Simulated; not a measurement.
## CaZrS3 (Pnma): the band gap by level of theory

All numbers come from an electronic-structure code. (Simulation; no magnetic order is allowed.)

The cell is CaZrS3 (Pnma) from a database structure; cell and atoms were relaxed with r2SCAN. The symmetry is Pnma (No. 62, orthorhombic); conventional cell a = 7.055 Å, b = 9.622 Å, c = 6.557 Å, 22.25 Å³ an atom. Around Ca lie 6 S at 2.82–3.01 Å; around Zr lie 6 S at 2.55–2.57 Å; around S lie 2 Zr at 2.55–2.57 Å and 2 Ca at 2.86–3.01 Å; around S lie 2 Zr at 2.55 Å and 2 Ca at 2.82–2.83 Å.

```cif
data_structure
_symmetry_space_group_name_H-M 'Pnma'
_symmetry_Int_Tables_number 62
_cell_length_a 7.0548
_cell_length_b 9.6222
_cell_length_c 6.5567
_cell_angle_alpha 90.000
_cell_angle_beta 90.000
_cell_angle_gamma 90.000
_cell_volume 445.09
loop_
_atom_site_label
_atom_site_type_symbol
_atom_site_symmetry_multiplicity
_atom_site_Wyckoff_symbol
_atom_site_fract_x
_atom_site_fract_y
_atom_site_fract_z
_atom_site_occupancy
Ca1 Ca 4 c 0.09211 0.25000 0.03281 1
Zr1 Zr 4 b 0.00000 0.00000 0.50000 1
S1 S 8 d 0.19046 0.56365 0.81688 1
S2 S 4 c 0.96497 0.25000 0.62516 1
```

Band edges at fixed r2SCAN geometry:
```csv
level,k mesh,gap (eV),kind,edges,least direct gap (eV)
PBE,4×4×4,1.23,direct,Γ,1.23
PBE+SOC,4×4×4,1.21,direct,Γ,1.21
r2SCAN,4×4×4,1.55,direct,Γ,1.55
HSE06,2×2×2,2.01,direct,Γ,2.01
PBE0,2×2×2,2.69,direct,Γ,2.69
```
PBE, PBE+SOC: smearing of 0.02 eV; the others have fixed occupations.
Wave cutoffs: 420 eV, 500 eV (r2SCAN).

HSE06 gives a direct gap of 2.01 eV at Γ. Spin-orbit coupling changes the PBE gap by -0.02 eV, to 1.21 eV.

r2SCAN covers 40 % of the step from PBE to HSE06. Spin-orbit coupling moves the least or the direct gap by up to 0.02 eV, so it can be left out where a tenth of an eV counts. Among these functionals the gap stays direct.

r2SCAN (ground state on 4×2×4): The electronic dielectric tensor ε∞ is 8.48, 8.26 and 7.83 along x, y and z. Born charges, averaged over directions: Ca +2.45, Zr +6.88, S -3.12 to -3.09 e. The program notes that the ground state's band table doesn't vouch for all the bands that the response reads.

Only the levels marked +SOC include spin-orbit coupling.

The meshes of the hybrids are coarse, so their gaps aren't converged to the digits shown.

Timing: 8 timed runs behind this (inputs of 20 atoms) took 14 s to 3.2 min of wall time each (median 26 s), on one NVIDIA H100 GPU, with 2 threads of AMD EPYC 7R13 (Zen 3). Among them: PBE band structure, 14 s; PBE relaxation, 18 s; r2SCAN single point, 25 s; r2SCAN relaxation, 26 s; HSE06 single point, 92 s; PBE0 single point, 94 s. This isn't a like-for-like benchmark. The hosts were shared, and the program was a development build.
